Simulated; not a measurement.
CaF2 with Zn replacing Ca: gradients before and after relaxing the atoms

Start: a supercell of CaF2 (fluorite type, Fm-3m) built from a refined structure from the COD, with all atoms left at the host's positions.

Space group Fm-3m (No. 225); a = 10.9240 Å.

```csv
site,Wyckoff,site symmetry,x,y,z
Zn,4a,m-3m,0.0000,0.0000,0.0000
Ca2,24d,m.mm,0.2500,0.2500,0.0000
Ca8,4b,m-3m,0.5000,0.5000,0.5000
F9,32f,.3m,0.1250,0.1250,0.1250
F12,32f,.3m,0.6250,0.3750,0.3750
```

One atom of each set is listed; the run and its k-mesh use a cell of 24 atoms with edges of 7.72, 7.72, 7.72 Å.

Method: Kohn–Sham DFT, PBE, plane waves and PAW, scalar-relativistic, 420 eV cutoff, Γ-centred 3×3×3 k-points, Fermi–Dirac smearing 0.01 eV.

The largest force at the start is 0.59 eV/Å. Relaxing the ions at fixed cell moves them by 0.081 Å at most (atom 11, F) and 0.048 Å rms. End positions:

Zn (0.0000, 0.0000, 0.0000)
Ca2 (0.2500, 0.2500, 0.0000)
Ca8 (0.5000, 0.5000, 0.5000)
F9 (0.1207, 0.1207, 0.1207)
F12 (0.6261, 0.3739, 0.3739)

```
site  moved (Å)              first shell before               first shell after  V_zz before (10²¹ V/m²)  η before
  Zn      0.000                   8 F at 2.37 Å                   8 F at 2.28 Å                     0.00         –
 Ca2      0.000                   8 F at 2.37 Å              8 F at 2.36–2.39 Å                     0.11      0.60
  F9      0.081  1 Zn at 2.37 Å, 3 Ca at 2.37 Å  1 Zn at 2.28 Å, 3 Ca at 2.39 Å                     3.48      0.00
 F12      0.020                  4 Ca at 2.37 Å             4 Ca at 2.36–2.39 Å                     0.11      0.00
```

Problem. What are V_zz and η after the relaxation?

Solution. 

```csv
site,V_zz after,η after,change of V_zz
Zn,0.00,–,0.00
Ca2,0.44,0.00,+0.33
F9,3.31,0.00,-0.17
F12,0.38,0.00,+0.27
```

The largest change of V_zz is on Ca2, from 0.11 to 0.44. In per cent, |V_zz| changes by -5 on F (all sites that start above 0.5). Where |V_zz| stays above 0.1, η moves most on Ca2, from 0.60 to 0.00. Other sites without a gradient aren't listed.

The defect repeats with the cell of 24 atoms, so it feels its images: sites between two images don't show the values beside a lone defect, and zeros or small values of η there can come from the images' arrangement.
Before: The neighbours have not yet relaxed around the defect (largest force 0.59 eV/Å), so a real crystal will differ.
After: The relaxation keeps the site symmetry m-3m of the start, so the impurity can't leave its site; a start off the site could end lower.

Timing: of two timed runs behind this (inputs of 24 atoms), the shorter needed 10 s of wall time and the longer 17 s, on one thread of Intel Xeon 6975P-C (Granite Rapids). Launch command: `dft run input.yaml --threads 1 --pin off --max-ram 2560MiB --backend cpu --events-out ev --progress --plain --runs-dir out`. The machines were shared, and the program was a development build.
